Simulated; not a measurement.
Here is a calculation.

File input.yaml:

```yaml
crystal:
  lattice: { a: 5.99, b: 5.99, c: 5.99, alpha: 90.0, beta: 90.0, gamma: 90.0 }
  space_group: 225
  reduce_to_primitive: true
  atoms:
    - { symbol: Bi, wyckoff: "4a", position: [0.0, 0.0, 0.0] }
    - { symbol: Se, wyckoff: "4b", position: [0.5, 0.0, 0.0] }
hamiltonian:
  xc: blyp
  pseudopotentials: { kind: nc, accuracy: standard }
  dispersion: d3bjatm
kpoints:
  mp_grid: { grid: [8, 8, 8] }
scf:
  occupations: { method: methfessel_paxton, width: 0.1 }
  n_extra_bands: 6
output:
  forces: true
  stress: true
  eigenvalues: true
  dos: { projected: true, de: 0.05, nscf_kmesh: { grid: [12, 12, 12] } }
```

Potentials or basis: PseudoDojo standard (PBE files).

The run is started by

```bash
$ dft run input.yaml --threads 1 --pin off --max-ram 2560MiB --backend cpu --events-out ev --progress --plain --runs-dir out
```

(1) Estimate the band gap on the k mesh.

(2) Estimate the density of states at the Fermi level.

(3) Predict the pressure.

Answers

(1) none (metal or under the smearing width).

(2) 1.64 states/eV per cell.

(3) 4.1 GPa.

Caveat: the potentials were made for another functional, which shifts forces and pressure; spin-orbit coupling is left out, which moves the levels of the heavy elements; pairwise dispersion overbinds metals, which lowers pressure and volume.

The run behind this (2 atoms in its input) took 13 s of wall time on one thread of Intel Xeon Platinum 8581C (Emerald Rapids), with a peak memory of 0.49 GiB. The host was shared, and the program was a development build.
